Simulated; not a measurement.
**Point defect: S on a Si site in Si**

Theory: DFT PBE, scalar-relativistic, plane waves, PAW. Settings: 420 eV cutoff, 1×1×1 k-mesh, Gaussian smearing of 0.01 eV, collinear spin in charge +1 alone.

Host crystal, relaxed:

```cif
data_structure
_symmetry_space_group_name_H-M 'P 1'
_symmetry_Int_Tables_number 1
_cell_length_a 3.8679
_cell_length_b 3.8679
_cell_length_c 3.8679
_cell_angle_alpha 60.000
_cell_angle_beta 60.000
_cell_angle_gamma 60.000
_cell_volume 40.92
loop_
_atom_site_label
_atom_site_type_symbol
_atom_site_fract_x
_atom_site_fract_y
_atom_site_fract_z
_atom_site_occupancy
Si1 Si 0.75000 0.75000 0.75000 1
Si2 Si 0.50000 0.50000 0.50000 1
```

Supercell of 32 atoms, rows in host cell vectors: -1 3 -1; 3 -1 -1; -1 -1 -1. Atoms relax at the host's cell from a start displaced at random by 0.06 Å near the defect, so other minima may exist. The cell is small, so energies carry finite-size errors of tenths of an eV. The zone centre alone is far too coarse a mesh for this cell, so the numbers show that error and aren't the defect's converged properties. The host's Kohn–Sham gap is 0.61 eV.

Defect: S on a Si site, charge +1.

Command:

```bash
dft run input.yaml --threads 4 --pin off --max-ram 8192MiB --backend cpu --events-out ev --progress --plain --runs-dir out
```

The input:

```yaml
crystal:
  lattice:
    - [5.4700937624, -5.4700937624, 5.4700937624]
    - [-5.4700937624, 5.4700937624, 5.4700937624]
    - [-5.4700937624, -5.4700937624, -5.4700937624]
  atoms:
    - { symbol: S, position: [0.2468037216, -0.0050218976, -0.0015156773], spin: 0.2 }
    - { symbol: Si, position: [0.4983054871, -0.0003328115, 0.7476310251] }
    - { symbol: Si, position: [0.7500562778, 0.000446704, 0.5007386794] }
    - { symbol: Si, position: [-0.0045691247, 0.2485758725, 0.0004115213] }
    - { symbol: Si, position: [0.249689627, 0.2485562474, 0.7460889119] }
    - { symbol: Si, position: [-0.0030552145, -0.0003227429, 0.2489797694] }
    - { symbol: Si, position: [0.7494237116, 0.5001764065, 0.0003711044] }
    - { symbol: Si, position: [0.502487378, 0.2524331013, 0.5018216906] }
    - { symbol: Si, position: [0.7510850558, 0.2524139751, 0.2531217227] }
    - { symbol: Si, position: [0.0010292046, 0.4975750456, 0.7516986933] }
    - { symbol: Si, position: [0.4983290878, 0.7463388288, 0.0004061622] }
    - { symbol: Si, position: [0.24970642, 0.5001888349, 0.5001252771] }
    - { symbol: Si, position: [0.7481680106, 0.7509869091, 0.7516886267] }
    - { symbol: Si, position: [0.5039821497, 0.5028879954, 0.2546581415] }
    - { symbol: Si, position: [0.001029817, 0.7509741675, 0.4988504772] }
    - { symbol: Si, position: [0.2496933019, 0.7463231186, 0.2489709722] }
    - { symbol: Si, position: [0.2494140423, -0.0046290193, 0.2665844967], spin: 0.2 }
    - { symbol: Si, position: [0.5176889935, 0.0028584748, 0.0047797522], spin: 0.2 }
    - { symbol: Si, position: [0.748178027, -0.0004970036, 0.7524804277] }
    - { symbol: Si, position: [-0.0038554257, 0.2474727974, 0.2483690022] }
    - { symbol: Si, position: [0.2498880213, 0.2782517433, 0.0007569751], spin: 0.2 }
    - { symbol: Si, position: [0.0017783128, -0.0005365, 0.4988322313] }
    - { symbol: Si, position: [0.7511644573, 0.5009642661, 0.2538740999] }
    - { symbol: Si, position: [0.4976619473, 0.247459865, 0.7468410422] }
    - { symbol: Si, position: [0.751041959, 0.2535857534, 0.5017131899] }
    - { symbol: Si, position: [0.0013615939, 0.4985163777, 0.0003538563] }
    - { symbol: Si, position: [0.4980778795, 0.7469180975, 0.2487683865] }
    - { symbol: Si, position: [0.2497072709, 0.4985375518, 0.7520779777] }
    - { symbol: Si, position: [0.7483100031, 0.7523022152, 0.0003657156] }
    - { symbol: Si, position: [0.5031965237, 0.5009386006, 0.5018342224] }
    - { symbol: Si, position: [-0.0187426669, 0.7308712482, 0.7344662243], spin: 0.2 }
    - { symbol: Si, position: [0.2496999184, 0.7523045509, 0.4989731851] }
  host:
    lattice:
      - [0.0, 2.7350468812, 2.7350468812]
      - [2.7350468812, 0.0, 2.7350468812]
      - [2.7350468812, 2.7350468812, 0.0]
    atoms:
      - { symbol: Si, position: [0.75, 0.75, 0.75] }
      - { symbol: Si, position: [0.5, 0.5, 0.5] }
total_charge: 1
basis:
  ecutwfc: 420
  xc_grid: 2
kpoints:
  mp_grid: { grid: [1, 1, 1], shift: [0.0, 0.0, 0.0] }
hamiltonian:
  xc: pbe
scf:
  occupations: { method: gaussian, width: 0.01 }
output:
  forces: true
  stress: false
  eigenvalues: true
  populations: true
  charged_corrections:
    defect_position: [0.25, 0.0, 0.0]
    epsilon: [[12.9823, 0.0, 0.0], [0.0, 12.9823, 0.0], [0.0, 0.0, 12.9823]]
magnetization:
  spin_polarized: true
relax:
  adjacent_minimum: "off"
  f_tol: 0.025
  max_steps: 45
```

From the output:

```
Warning: RAYON_NUM_THREADS=4 ignored (pool sized by the plan → 4); use --threads N
Crystal: 32 atoms, lattice volume = 654.703 Å³
Basis set: ecut = 420 eV, 12839 PW (Γ), exchange–correlation on 128×128×128 points (8 copies of the dense FFT grid, shifted against one another)
Bands: 97, of which v1, the nominal top of the filled ones, is band 65 counted from 1 (64 counted from 0)
Symmetry: 1 space group operations
Space group: P1 (ITA 1), of the structure as read, at distance tolerance 8.7e-5 Å
k-points: 1
relax step   1: F+E_penalty+E_count = -20613.54235612 eV  Δ(F+E_penalty+E_count) = +0.000e0 eV  max|allowed force component| = 3.905e-1 eV/Å  Δτ_max = 0.0000 Å
relax step   2: F+E_penalty+E_count = -20613.59883300 eV  Δ(F+E_penalty+E_count) = -5.648e-2 eV  max|allowed force component| = 8.603e-2 eV/Å  Δτ_max = 0.0412 Å
relax step   3: F+E_penalty+E_count = -20613.60226017 eV  Δ(F+E_penalty+E_count) = -3.427e-3 eV  max|allowed force component| = 2.347e-2 eV/Å  Δτ_max = 0.0182 Å
SCF converged after 7 iterations
Free energy (F): -20613.602260 eV
E sigma→0 (E₀):  -20613.602260 eV
Fermi energy:    6.045844 eV
```

The relaxation gained 0.06 eV in 3 steps. The run took 17 s on 4 threads of Intel(R) Xeon(R) Processor @ 2.70GHz (shared host), peak memory 0.83 GiB.